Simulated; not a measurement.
# Comparing deformations in SnS$_{2}$

Computed with DFT PBE+D3(BJ), scalar-relativistic, plane waves, PAW. Cutoff 420 eV, Γ-centred 12×12×6 k-points, Gaussian smearing of 0.05 eV. No spin polarisation. Energies are free energies at this smearing, counted from the undisturbed cell; pressure is positive in compression.

The undisturbed cell (relaxed at this level):

```
CELL_PARAMETERS angstrom
3.66974 0.00000 0.00000
-1.83487 3.17809 0.00000
0.00000 0.00000 5.79992
ATOMIC_POSITIONS crystal
Sn 0.00000 0.00000 0.00000
S 0.66667 0.33333 0.25486
S 0.33333 0.66667 0.74514
```

The cell is strained by ε times a Voigt pattern (xx, yy, zz, yz, xz, xy; engineering shear) with fractional coordinates fixed. τ = (1/V0) dE/dε comes from the stress tensor. Of each scan, only the three points used here are listed.

| pattern | ε | τ (GPa) |
| --- | --- | --- |
| (0, 0, 1, 0, 0, 0) | -0.0100 | -1.23 |
| (0, 0, 1, 0, 0, 0) | 0.0000 | -0.02 |
| (0, 0, 1, 0, 0, 0) | 0.0100 | 1.17 |
| (0, 1, 0, 0, 0, 0) | -0.0100 | -1.47 |
| (0, 1, 0, 0, 0, 0) | 0.0000 | 0.01 |
| (0, 1, 0, 0, 0, 0) | 0.0050 | 0.71 |

Task: Which constants do the scans give, and which deformation costs least for the same size of strain tensor?

Result: The slope dτ/dε at zero (parabola through three points) is pᵀCp: (0, 0, 1, 0, 0, 0) gives C33 = 120 GPa; (0, 1, 0, 0, 0, 0) gives C22 = 143 GPa. The size of the strain tensor, ε:ε, is ε² times 1.0, 1.0. Per unit of it the stiffnesses are 120, 143 GPa, so (0, 0, 1, 0, 0, 0) is the softest of these: at ε:ε = (1 %)² the quadratic term costs 0.84 meV/atom against 1.01 for the stiffest. These are clamped-ion values.

Forces appear on the atoms along this scan, and letting them relax would lower the energy and soften the response.

Cost: 15 runs of about 2.2 core-minutes in all, on Intel Xeon Platinum 8259CL (Skylake/Cascade Lake) (shared hosts).